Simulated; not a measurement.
Wanted: the native input for a run.

```yaml
Task: band structure
Functional: r2SCAN
Potentials_or_basis: all-electron LAPW, scalar-relativistic
Cutoff: 426 eV (chosen from the basis error)
Basis_error_allowed: 0.002 eV/atom
k_mesh: 10 × 10 × 5
Occupations: fermi-dirac, width 0.05 eV
Spin: no spin polarisation
```

Crystal: CuO (Tenorite).

```xyz
4
Lattice="2.3447 -1.7134 0.0000 2.3447 1.7134 0.0000 -0.8606 0.0000 5.0594" Properties=species:S:1:pos:R:3 pbc="T T T"
Cu    0.7420   -0.8457    2.5297
Cu    1.1723    0.8457    0.0000
O     1.6421    0.2841    3.8133
O     2.0724   -0.2841    1.2836
```

The input as run:

input.yaml

```yaml
crystal:
  lattice:
    - [2.34465, -1.7134, 0.0]
    - [2.34465, 1.7134, 0.0]
    - [-0.8605543552, 0.0, 5.0594363927]
  atoms:
    - { symbol: Cu, position: [0.4968, 0.0032, 0.5] }
    - { symbol: Cu, position: [0.0032, 0.4968, 0.0] }
    - { symbol: O, position: [0.4056, 0.5714, 0.7537] }
    - { symbol: O, position: [0.5714, 0.4056, 0.2537] }
kpoints:
  mp_grid: { grid: [10, 10, 5] }
  band_path:
    path:
      - [0.0, 0.0, 0.0]
      - [-0.5, -0.5, 0.0]
      - [-0.5249462874, -0.5249462874, 0.3256415493]
      - [-0.5, -0.5, 0.5]
      - [-0.6336780905, -0.3663219095, 0.5]
    npoints: 10
scf:
  occupations: { method: fermi_dirac, width: 0.05 }
hamiltonian:
  xc: r2scan
  pseudopotentials: { kind: all_electron, lapw: { basis_error: 0.002 } }
output:
  forces: true
  stress: true
  eigenvalues: true
```

Potentials or basis: all-electron LAPW, scalar-relativistic.

Launch:

```bash
$ dft run input.yaml --threads 2 --pin off --max-ram 8192MiB --backend cpu --events-out ev --progress --plain --runs-dir out
```

Results of the run:

The pressure is -1.4 GPa and the largest force is 0.740 eV/Å. The band gap along the path is none (metal or under the smearing width).

Caveat: the run has no spin polarisation; semilocal functionals often make such compounds metallic where correlation or magnetic order opens a gap, which also shifts bond lengths.

Wall time 82 s on 2 threads of Arm Neoverse V2, with other jobs on the host, peak memory 0.79 GiB.
